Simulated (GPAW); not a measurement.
Crystal: AlRu.

```xyz
2
Lattice="2.9916 0.0000 0.0000 0.0000 2.9916 0.0000 0.0000 0.0000 2.9916" Properties=species:S:1:pos:R:3 pbc="T T T"
Ru    1.4958    1.4958    1.4958
Al    0.0000    0.0000    0.0000
```

```yaml
Program: GPAW 26.7.0
Task: relaxation of cell and atoms
Functional: BLYP
Potentials_or_basis: PAW data sets generated in the run's folder for this functional
Cutoff: 600 eV
Basis: pw
k_mesh: 9 × 9 × 9
Occupations: fermi-dirac, width 0.05 eV
Spin: no spin polarisation
```

At the start: pressure 9.3 GPa; volume 13.39 Å³/atom.

Question: Where does the relaxation end?

Answer: Over 4 steps the energy falls by 18.0 meV/atom and the volume is 14.02 Å³/atom (+4.7 %); space group Pm-3m (No. 221, to 0.05 Å).

Step by step:
| step | energy change (eV) | largest force (eV/Å) | pressure (GPa) | volume (Å³) |
| --- | --- | --- | --- | --- |
| 1 | 0.0000 | 0.0000 | 9.31 | 26.77 |
| 2 | -0.0214 | 0.0000 | 5.72 | 27.22 |
| 3 | -0.0360 | 0.0000 | 0.30 | 27.99 |
| 4 | -0.0361 | 0.0000 | 0.01 | 28.03 |

Final structure:
```cif
data_structure
_symmetry_space_group_name_H-M 'P 1'
_symmetry_Int_Tables_number 1
_cell_length_a 3.0378
_cell_length_b 3.0378
_cell_length_c 3.0378
_cell_angle_alpha 90.000
_cell_angle_beta 90.000
_cell_angle_gamma 90.000
_cell_volume 28.03
loop_
_atom_site_label
_atom_site_type_symbol
_atom_site_fract_x
_atom_site_fract_y
_atom_site_fract_z
_atom_site_occupancy
Ru1 Ru 0.50000 0.50000 0.50000 1
Al1 Al 0.00000 0.00000 0.00000 1
```

Caveat: the real-space grid changes only in steps as the cell moves.

Run time: the BLYP cell relaxation behind this (2 atoms in its input) took 51 s (wall time) on one thread of Arm Neoverse V1. The host was shared, so the time is rough.
